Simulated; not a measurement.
**Os: levels along high-symmetry lines**

```
Os
1.0
     2.73410    0.00000    0.00000
    -1.36705    2.36780    0.00000
     0.00000    0.00000    4.31970
Os
2
Direct
  0.33333 0.66667 0.25000
  0.66667 0.33333 0.75000
```

Atoms are numbered in the order listed.

The conventional cell has a = 2.734 Å, b = 2.734 Å, c = 4.320 Å, α = 90.00°, β = 90.00°, γ = 120.00°. Around Os (atom 1) lie 12 Os at 2.68 to 2.73 Å.

The cell comes from COD entry 9017843, which wasn't checked; take it as a given geometry.

Spin–orbit coupling is left out, though it moves levels of the heavy atoms by tenths of an eV or more.

Computed with DFT, r2SCAN, all-electron LAPW, scalar-relativistic.

Numerical set-up: a Γ-centred 17×17×10 k mesh, Fermi–Dirac smearing of 0.08 eV, basis error target 1 meV/atom, no spin polarisation.

Points in fractions of the reciprocal vectors of this cell: Γ (0, 0, 0), M (0.5, 0, 0), K (0.333, 0.333, 0), A (0, 0, 0.5), L (0.5, 0, 0.5), H (0.333, 0.333, 0.5). The path runs Γ–M–K–Γ–A–L–H–A–L. Energies are in eV from the Fermi level; (×n) counts levels within 4 meV of each other, which need not be degenerate by symmetry.

Q: Metal or insulator at this level of theory?

A: No gap opens: metallic or semimetallic.

Q: Tabulate bands 36 to 43, counted from the lowest band of the run, along the path.

A: 
```csv
k (1/Å),point,band 36,band 37,band 38,band 39,band 40,band 41,band 42,band 43
0.00,Γ,-3.22,-2.94,-2.35,-2.35,-1.68,-1.68,-0.06,1.72
0.27,,-2.85,-2.62,-2.35,-2.31,-2.00,-1.97,-1.24,1.92
0.53,,-4.03,-3.11,-2.58,-1.87,-1.79,-1.43,-1.03,2.29
0.80,,-4.41,-3.18,-3.06,-2.33,-0.22,0.01,0.40,2.58
1.06,,-3.66,-3.60,-2.64,-2.30,1.38,1.90,2.19,2.75
1.33,M,-3.75,-3.09,-2.76,-1.99,2.09,2.68,2.79,4.57
1.48,,-3.78,-3.26,-2.80,-1.97,2.13,2.42,2.71,4.66
1.63,,-3.86,-3.68,-2.93,-1.89,1.90,2.17,2.51,4.91
1.79,,-4.21,-3.90,-3.13,-1.75,1.46,2.10,2.29,5.26
1.94,,-4.70,-3.84,-3.39,-1.56,1.30,1.88,2.16,5.54
2.09,K,-4.88,-3.65,-3.65,-1.45,1.53,1.53,2.11,5.60
2.40,,-5.22,-3.98,-3.01,-1.98,0.55,2.19,2.22,4.56
2.71,,-5.58,-3.83,-2.92,-2.28,-0.54,1.02,2.12,2.34
3.01,,-4.42,-3.16,-3.15,-1.73,-1.51,-1.17,-0.29,2.26
3.32,,-2.71,-2.67,-2.46,-2.29,-2.20,-1.86,-1.30,1.95
3.62,Γ,-3.22,-2.94,-2.35,-2.35,-1.68,-1.68,-0.06,1.72
3.77,,-3.30,-3.02,-2.43,-2.43,-1.48,-1.48,-0.49,1.74
3.92,,-3.45,-3.23,-2.66,-2.66,-1.48,-0.99,-0.99,1.75
4.06,,-3.55,-3.51,-2.94,-2.94,-2.57,-0.36,-0.36,1.64
4.21,,-3.54,-3.54,-3.40,-3.21,-3.21,0.29,0.29,1.36
4.35,A,-3.77,-3.42,-3.42,-3.42,-3.42,0.89,0.89,0.89
4.62,,-4.36,-3.28,-3.28,-3.13,-3.13,0.83,0.83,1.07
4.88,,-4.98,-3.42,-3.42,-2.39,-2.39,0.77,0.77,1.55
5.15,,-5.19,-2.83,-2.83,-1.64,-1.64,1.09,1.09,2.11
5.41,,-5.49,-1.35,-1.35,-1.13,-1.13,1.94,1.94,2.77
5.68,L,-5.63,-1.31,-1.31,-0.25,-0.25,2.45,2.45,3.39
5.83,,-5.55,-1.77,-1.77,-0.22,-0.22,2.22,2.22,4.00
5.99,,-5.32,-2.61,-2.61,-0.52,-0.52,2.08,2.08,5.14
6.14,,-5.05,-3.35,-3.35,-1.01,-1.01,1.97,1.97,6.48
6.29,,-5.05,-3.67,-3.67,-1.39,-1.39,1.79,1.79,7.83
6.44,H,-5.22,-3.66,-3.66,-1.48,-1.48,1.68,1.68,8.65
6.75,,-4.82,-3.70,-3.70,-1.72,-1.72,2.20,2.20,5.94
7.06,,-4.75,-3.96,-3.96,-1.81,-1.81,2.28,2.28,2.71
7.36,,-5.07,-3.72,-3.72,-2.07,-2.07,0.85,0.85,1.81
7.67,,-4.48,-3.30,-3.30,-3.03,-3.03,0.81,0.81,1.14
7.98,A,-3.77,-3.42,-3.42,-3.42,-3.42,0.89,0.89,0.89
```

Cost: the run behind this (2 atoms in its input) took 1.8 min of wall time on one thread of Arm Neoverse V1, with a peak memory of 0.9 GiB. Launch command: `dft run input.yaml --threads 1 --pin off --max-ram 2048MiB --backend cpu --events-out ev --progress --plain --runs-dir out`. The host was shared with other jobs. The program was a development build.
